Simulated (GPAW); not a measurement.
Write an ASE script for GPAW 26.7.0 that does the following.

- Task: electron localisation function
- Functional: WC
- Potentials or basis: PAW data sets generated in the run's folder for this functional
- Cutoff: 510 eV
- Basis: pw
- k mesh: 6 × 6 × 3
- Occupations: fermi-dirac, width 0.01 eV
- Spin: collinear spin, ferromagnetic start
- Starting moments: [3.0, 0.0, 0.0] μB
- Maxiter: 150

The structure of FeSi2 (Linzhiite) lies in FeSi2.xyz:

```xyz
3
Lattice="2.6840000000 0.0000000000 0.0000000000 0.0000000000 2.6840000000 0.0000000000 0.0000000000 0.0000000000 5.1280000000" Properties=species:S:1:pos:R:3 pbc="T T T"
Fe     0.0000000000      0.0000000000      0.0000000000
Si     1.3420000000      1.3420000000      3.7434400000
Si     1.3420000000      1.3420000000      1.3845600000
```

The input as run:

run.py

```python
from ase.dft.bandgap import bandgap
from ase.io import read, write
from ase.units import Bohr, GPa
from gpaw import GPAW, PW, setup_paths
from gpaw.elf import elf_from_dft_calculation

setup_paths.insert(0, '.')

atoms = read('FeSi2.xyz')
atoms.set_initial_magnetic_moments([3.0, 0.0, 0.0])

calc = GPAW(mode=PW(510),
            xc='WC',
            kpts={'size': (6, 6, 3), 'gamma': True},
            occupations={'name': 'fermi-dirac', 'width': 0.01},
            nbands=30,
            convergence={'density': 1e-05, 'energy': 1e-05},
            maxiter=150,
            txt='gpaw.txt')
atoms.calc = calc
energy = atoms.get_potential_energy()
forces = atoms.get_forces()
stress = atoms.get_stress()
calc.write('gs.gpw')
write('result.traj', atoms)
print(f'Energy: {energy:.6f} eV')
print('Forces (eV/A):')
print(forces.round(4))
print('Stress (GPa):', (stress / GPa).round(3))
print('Moments:', calc.get_magnetic_moments().round(3))
print('Fermi level:', round(calc.get_fermi_level(), 4), 'eV')
print(f'Gap: {bandgap(calc)[0]:.4f} eV, direct: {bandgap(calc, direct=True)[0]:.4f} eV')

# fields on the real-space grid
write('density.cube', atoms, data=calc.get_pseudo_density() * Bohr**3)
write('potential.cube', atoms, data=calc.get_electrostatic_potential())
write('spin.cube', atoms, data=(calc.get_pseudo_density(spin=0) - calc.get_pseudo_density(spin=1)) * Bohr**3)
write('elf.cube', atoms, data=elf_from_dft_calculation(calc).data)
```

Potentials or basis: PAW data sets generated in the run's folder for this functional, pw.

Command:

```console
$ gpaw-setup -f WC Fe Si
$ OMP_NUM_THREADS=1 python run.py
```

It gave:

| Quantity | Value |
| --- | --- |
| Pressure | 1.1 GPa |
| Largest force | 0.465 eV/Å |
| Band gap on the k mesh | none (metal or under the smearing width) |
| Net moment | 0.13 μB per cell |
| Site moments | Fe +0.13; Si -0.00 μB |

Caveat: the k mesh is coarse (spacing up to 0.41 Å⁻¹), so the values aren't converged; the cutoff is short for stress and forces, so pressures can be off by a GPa or more.

It took 31 s on 1 thread of Arm Neoverse V2, with other jobs on the host, peak memory 0.16 GiB.
